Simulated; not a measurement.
GdZn:

```
Gd Zn
1.0
     3.61800    0.00000    0.00000
     0.00000    3.61800    0.00000
     0.00000    0.00000    3.61800
Gd Zn
1 1
Cartesian
  0.0000 0.0000 0.0000
  1.8090 1.8090 1.8090
```

Base run:

```yaml
Program: an electronic-structure code
Functional: PBEsol
Potentials_or_basis: all-electron LAPW, scalar-relativistic
Cutoff: 197 eV (chosen from the basis error)
Basis_error_allowed: 0.001 eV/atom
k_mesh: 7 × 7 × 7
Occupations: fermi-dirac, width 0.05 eV
Spin: collinear spin, ferromagnetic start
Starting_moments: "[7.0, 0.0] μB"
```

Its results: pressure -3.7 GPa; net moment 7.43 μB per cell; site moments Gd +7.22; Zn +0.04 μB.

**Question.** After a change of settings the same cell gave: pressure -3.7 GPa; net moment 7.58 μB per cell; site moments Gd +7.28; Zn +0.08 μB. Which change was it?
A. k mesh from 7 × 7 × 7 to 5 × 5 × 5
B. potentials or basis from all-electron LAPW, scalar-relativistic to all-electron LAPW, non-relativistic
C. potentials or basis from all-electron LAPW, scalar-relativistic to all-electron PAW datasets made for the crystal
D. potentials or basis from all-electron LAPW, scalar-relativistic to all-electron LAPW, inner shells corrected to Dirac's equation

**Answer.** A.

Caveats: an open f shell can end in a state above the lowest; the k mesh is thin for a metal, which can move the energy by tens of meV per atom (some runs).

The runs don't all hold the same shells in valence.

Cost: 5 timed runs behind this (PBEsol band structure; inputs of 2 atoms) took 37 to 54 s of wall time each (median 41 s), on 2 threads of Intel Xeon at 2.5 GHz (Skylake/Cascade Lake). Launch command: `dft run input.yaml --threads 2 --pin off --max-ram 6144MiB --backend cpu --events-out ev --progress --plain --runs-dir out`. The hosts were shared, and the program was a development build.
